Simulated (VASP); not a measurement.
## SrCu2As2 in VASP: convergence with ENCUT

Input of the first run (ENCUT 200 eV); the others differ in this setting and in those tied to it:

The input INCAR:

```
SYSTEM = SrCu2As2
ALGO = Normal
EDIFF = 1E-6
ENCUT = 200
GGA = PE
ISIF = 2
ISMEAR = 1
LASPH = .TRUE.
LCHARG = .FALSE.
LREAL = .FALSE.
LWAVE = .FALSE.
NBANDS = 29
NELM = 80
PREC = Accurate
SIGMA = 0.1
```

Contents of KPOINTS:

```
k-points
0
G
  7 7 7
  0 0 0
```

POSCAR

```
SrCu2As2
1.0
   -2.0927710512      2.0927710512      5.4109301917
    2.0927710512     -2.0927710512      5.4109301917
    2.0927710512      2.0927710512     -5.4109301917
Sr As Cu
1 2 2
Direct
    0.0020320000      0.0019480000      0.0062610000
    0.3692820000      0.3661490000     -0.0009600000
    0.6356180000      0.6276920000      0.0043060000
    0.7524030000      0.2507230000      0.5003120000
    0.2549100000      0.7552330000      0.5070140000
```

Potentials or basis: VASP PAW PBE potentials, release 64 (Sr_sv, As, Cu).

Launch:

```sh
$ cat potpaw_PBE.64/Sr_sv/POTCAR potpaw_PBE.64/As/POTCAR potpaw_PBE.64/Cu/POTCAR > POTCAR
$ mpirun -np 1 vasp_std > vasp.out
```

The cell isn't the ideal one: atoms moved at random, drawn with an rms of 0.02 Å.

The cell is a database's computed one.

Hardware: 1 thread of Intel(R) Xeon(R) 6975P-C (Granite Rapids), on a shared host.

Problem. The values tried are 200 eV, 250 eV, 300 eV, 350 eV, 400 eV, 450 eV, 500 eV, 600 eV, 800 eV, loosest first. From which on does the energy stay within 1 meV/atom of the tightest run that finished?

Solution. From 400 eV on.

```tsv
ENCUT	energy less the tightest run, at zero smearing (meV/atom)	largest force (eV/Å)	SCF cycles	CPU time (s)	peak memory (GiB)
200 eV	723.29	0.532	18	92	0.24
250 eV	42.90	0.430	18	100	0.29
300 eV	-0.02	0.386	18	180	0.36
350 eV	-2.13	0.380	18	290	0.43
400 eV	-0.21	0.382	18	300	0.48
450 eV	0.37	0.384	18	510	0.6
500 eV	0.09	0.384	17	520	0.65
600 eV	-0.04	0.384	18	740	0.78
800 eV	0.00	0.383	18	1100	1.2
```

Against the tightest run, the largest force stays within 0.005 eV/Å from 300 eV on. The tightest run that finished is the yardstick and may itself not be fully converged.
